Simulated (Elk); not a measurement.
Density of states of LiBr

```cif
data_structure
_symmetry_space_group_name_H-M 'Fm-3m'
_symmetry_Int_Tables_number 225
_cell_length_a 5.4454
_cell_length_b 5.4454
_cell_length_c 5.4454
_cell_angle_alpha 90.000
_cell_angle_beta 90.000
_cell_angle_gamma 90.000
_cell_volume 161.47
loop_
_atom_site_label
_atom_site_type_symbol
_atom_site_symmetry_multiplicity
_atom_site_Wyckoff_symbol
_atom_site_fract_x
_atom_site_fract_y
_atom_site_fract_z
_atom_site_occupancy
Li1 Li 4 a 0.00000 0.00000 0.00000 1
Br1 Br 4 b 0.50000 0.00000 0.00000 1
```

The runs use the primitive cell with vectors (0.000, 2.723, 2.723), (2.723, 0.000, 2.723), (2.723, 2.723, 0.000) Å, to which the k mesh refers.

The cell is the one relaxed in the Materials Project (mp-23259), not relaxed further here; entries there can be hypothetical.

All numbers below come from DFT, PBE, all-electron APW+lo, Dirac cores, scalar-relativistic bands in Elk 11.2.3 with local patches.

The runs use a Γ-centred 9×9×9 k mesh, Fermi–Dirac smearing of 0.0136 eV, R·Kmax = 8 on the mean sphere radius, lmax = 10, no spin polarisation; no run of a second program bears this one out, and levels, gaps and moments can depend on Elk's basis and start.

States per eV and cell, averaged over 0.6 eV, from -12.6 to 6.9 eV, with energies (bin centres) from the valence-band top; empty bins are left out. The partial columns, the largest 5 alone, are parts inside the muffin-tin spheres by angular momentum, or the part between the spheres (interstitial), summed over atoms of an element.

```tsv
E (eV)	total	Br p	interstitial	Br s	Li p	Br d
-12.4	0.12	0.00	0.01	0.10	0.00	0.00
-3.1	0.29	0.16	0.13	0.00	0.00	0.00
-2.6	2.19	1.19	0.93	0.01	0.02	0.00
-2.0	1.27	0.74	0.49	0.01	0.01	0.00
-1.4	1.79	1.13	0.62	0.01	0.02	0.00
-0.8	2.89	1.98	0.86	0.00	0.03	0.00
-0.2	1.89	1.38	0.49	0.00	0.01	0.00
0.3	0.07	0.05	0.02	0.00	0.00	0.00
5.5	0.06	0.00	0.04	0.01	0.00	0.00
6.1	0.47	0.03	0.33	0.05	0.03	0.02
6.7	1.56	0.07	1.07	0.10	0.10	0.13
```

(1) Which of the resolved shells contributes most in the top eV of the valence band?

Answers

(1) Br p, with 71 % of all states there; Li p follows with 1 %.

Cost: the Elk run behind this (2 atoms in its input) took 32 s of wall time on one thread (processor not recorded).
